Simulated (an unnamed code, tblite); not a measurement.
Al₃GaN₄: GFN1-xTB, run from Python

These are simulated results from tblite 0.8.0, not measurements. The cell began as a database structure and was relaxed with r2SCAN in plane waves (unnamed code). It may be hypothetical. All runs are without spin polarisation.

The symmetry is P-43m (No. 215, cubic); a = 4.401 Å in the conventional setting, 10.66 Å³ an atom. Al has 4 N at 1.89 Å; Ga has 4 N at 1.95 Å; N has 3 Al at 1.89 Å and 1 Ga at 1.95 Å.

tblite solves periodic systems at the zone centre alone, so the script builds a cluster of 2×2×2 conventional cells (64 atoms), which folds in a coarse mesh of k points.

The script, run.py:

```python
import json
from ase import Atoms
from ase.build import make_supercell
from ase.units import Bohr, GPa, Hartree
from tblite.interface import Calculator

atoms = Atoms(['Al', 'Al', 'Al', 'Ga', 'N', 'N', 'N', 'N'],
              cell=[[4.40123973, 0.0, 0.0], [0.0, 4.40123973, 0.0], [0.0, 0.0, 4.40123973]],
              scaled_positions=[[0.5, 0.5, 0.0], [0.5, 0.0, 0.5], [0.0, 0.5, 0.5], [0.0, 0.0, 0.0], [0.744460075, 0.744460075, 0.255539925], [0.744460075, 0.255539925, 0.744460075], [0.255539925, 0.744460075, 0.744460075], [0.255539925, 0.255539925, 0.255539925]],
              pbc=True)
cluster = make_supercell(atoms, [[2, 0, 0], [0, 2, 0], [0, 0, 2]])
calc = Calculator('GFN1-xTB', cluster.numbers, cluster.positions / Bohr, lattice=cluster.cell[:] / Bohr, periodic=cluster.pbc)
calc.set('temperature', 0.02 / Hartree)
calc.set('max-iter', 150)
res = calc.singlepoint()
levels = res.get('orbital-energies') * Hartree
nv = round(res.get('orbital-occupations').sum() / 2)
cells = len(cluster) // len(atoms)
out = {'energy_per_cell': res.get('energy') * Hartree / cells, 'homo': levels[nv - 1], 'lumo': levels[nv],
       'stress': (-res.get('virial') * Hartree / cluster.get_volume() / GPa).tolist(), 'charges': res.get('charges')[:len(atoms)].tolist(), 'electrons': 2 * nv / cells}
json.dump(out, open('results.json', 'w'))
for key, value in out.items():
    print(key, value)
```

Command: `python run.py`.

Output:

```
------------------------------------------------------------
  cycle        total energy    energy error   density error
------------------------------------------------------------
      1     -124.1148716407  -1.2429605E+02   1.0041309E+00
      2     -137.5079960101  -1.3393124E+01   8.4943074E-01
      3     -141.8995383794  -4.3915424E+00   3.9037713E-01
      4     -143.4420204903  -1.5424821E+00   2.0100287E-01
      5     -144.2629197619  -8.2089927E-01   2.9902440E-02
      6     -144.0376047608   2.2531500E-01   9.4383933E-02
      7     -144.2399842018  -2.0237944E-01   3.8487258E-02
      8     -144.2798686957  -3.9884494E-02   8.1547344E-03
      9     -144.2809624357  -1.0937400E-03   1.2526264E-03
     10     -144.2809829239  -2.0488228E-05   6.2052777E-04
     11     -144.2809866128  -3.6889158E-06   4.3149859E-04
     12     -144.2809880094  -1.3965412E-06   3.3127648E-04
     13     -144.2809897700  -1.7606224E-06   8.9138666E-05
     14     -144.2809899072  -1.3717673E-07   9.9094252E-06
------------------------------------------------------------

energy_per_cell -490.7607140427605
homo -13.652806078300726
lumo -12.68494711999021
stress [[24.213265759561676, -5.912756740503121e-07, -5.912758715765082e-07], [-5.912756744336879e-07, 24.213265759567665, -5.912760023916931e-07], [-5.912758709205023e-07, -5.912760025878225e-07, 24.213265759564234]]
charges [0.39726549227597324, 0.3972654922792753, 0.3972654922751439, 0.31207092086677024, -0.37595593735173694, -0.37595593735077837, -0.37595593735136945, -0.37596550750776725]
electrons 32.0
```

The cycle table is in hartree for the whole cluster, and the lines after it are in eV (the energy for one cell). The printed stress is in GPa and positive in compression, and the pressure is its mean diagonal.

GFN1-xTB gives a gap of 0.97 eV. On the same cell, plane-wave PBE (unnamed code, 6×6×6 k points and the special points) gives a gap of 3.45 eV and r2SCAN a gap of 4.00 eV; on shared hosts these took about 6 and 16 core-seconds on the 8-atom cell. Semilocal gaps usually lie below measured ones. xTB was fitted to molecules, so gaps, charges and pressures of solids can be far off, and the gap also depends on the size of the cluster.

The same script was run on cells scaled at fixed shape and fractional coordinates:

| volume (Å³/atom) | energy (meV/atom) | pressure (GPa, positive in compression) | gap (eV) |
| --- | --- | --- | --- |
| 9.38 | 313.4 | 57.88 | 1.96 |
| 10.02 | 123.4 | 38.38 | 1.42 |
| 10.66 | 0.0 | 24.21 | 0.97 |
| 11.30 | -74.8 | 13.77 | 0.58 |
| 11.94 | -113.4 | 5.94 | 0.25 |

The minimum lies beyond the largest of these volumes.

xTB was fitted mostly to molecules, and a small cluster samples few k points, so gaps, pressures and kinks along a curve can be far from a solid's.

The runs are scalar-relativistic, without spin-orbit coupling.
